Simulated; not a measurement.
Band structure of AlPt$_{3}$

```
CELL_PARAMETERS angstrom
3.88993 0.00000 0.00000
0.00000 3.88993 0.00000
0.00000 0.00000 3.88993
ATOMIC_POSITIONS crystal
Al 0.00000 0.00000 0.00000
Pt 0.00000 0.50000 0.50000
Pt 0.50000 0.50000 0.00000
Pt 0.50000 0.00000 0.50000
```

Atom numbers follow the list: Al1, Pt2, Pt3, Pt4.

Structure from Materials Project entry mp-188 (possibly hypothetical), not relaxed further.

Spin polarisation is left out, and whether a magnetic state lies lower isn't shown here.

No spin–orbit coupling, which matters for the heavy atoms here.

These are results of DFT, r2SCAN, all-electron LAPW, scalar-relativistic, not measurements.

Numerical set-up: a Γ-centred 9×9×9 k mesh, Fermi–Dirac smearing of 0.08 eV, basis error target 1 meV/atom, no spin polarisation.

Points in fractions of the reciprocal vectors of this cell: Γ (0, 0, 0), X (0, 0.5, 0), M (0.5, 0.5, 0), R (0.5, 0.5, 0.5). The path joins them by straight lines in the order Γ–X–M–Γ–R–X–R–M; legs that retrace an earlier one aren't tabulated. Energies are in eV from the Fermi level.

Is there a gap?

none: with an odd electron count and no spin polarisation the bands can't all be full, a metal in this set-up (spin order or a larger cell could open a gap).

List the levels between -5 and 5 eV at the symmetry points.


Γ: -2.64 (×3), -1.07 (×2), 0.07, 0.19 (×3), 0.67 (×3)
X: -4.37, -3.77 (×2), -3.45, -3.35, -2.69, -2.28 (×2), -2.08, -0.89, 0.67, 4.48
M: -4.87 (×2), -4.75 (×2), -3.68 (×2), -2.74 (×2), -2.71, -2.70, -1.75, -1.72, -0.87, 1.78 (×2)
R: -4.08 (×3), -2.77 (×3), -2.22 (×3), -1.94 (×2), -0.26, 0.15 (×3), 4.10, 4.73 (×3)

Run time: the run behind this (4 atoms in its input) needed 2.4 min of wall time on one thread (processor not recorded). The program was a development build.
